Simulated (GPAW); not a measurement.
The system is ZrTiN2.

```
Zr Ti N
1.0
     3.15874    0.00000    0.00000
     0.00000    3.15874    0.00000
     0.00000    0.00000    4.45966
Zr Ti N
1 1 2
Direct
  0.00000 0.00000 0.00000
  0.50000 0.50000 0.50000
  0.50000 0.50000 0.00000
  0.00000 0.00000 0.50000
```

The cell comes from a database or a generator and needn't be the stable form of this composition.

Base run:

* Program: GPAW 26.7.0
* Functional: PBEsol
* Potentials or basis: PAW data sets generated in the run's folder for this functional
* Cutoff: 800 eV
* Basis: pw
* k mesh: 7 × 7 × 5
* Occupations: fermi-dirac, width 0.05 eV
* Spin: no spin polarisation
* Hubbard terms: Ti d U = 8 eV

Its results: pressure -5.8 GPa.

Question: After a change of settings the same cell gave: pressure -8.9 GPa. Which change was it?
A. k mesh from 7 × 7 × 5 to 8 × 8 × 6; hubbard terms from Ti d U = 8 eV to none
B. hubbard terms from Ti d U = 8 eV to Ti d U = 1 eV
C. hubbard terms from Ti d U = 8 eV to none
D. hubbard terms from Ti d U = 8 eV to Ti d U = 4 eV

Answer: D.

Caveats: U without spin polarisation on a metal has little footing.

Not every run made on this cell is shown here.

Time and hardware: 8 timed runs behind this (inputs of 4 atoms) needed 66 s to 2.6 min of wall time each (median 2 min), on one thread of Arm Neoverse V2 or Intel Xeon Platinum 8559C (Emerald Rapids). The hosts were shared with other jobs.
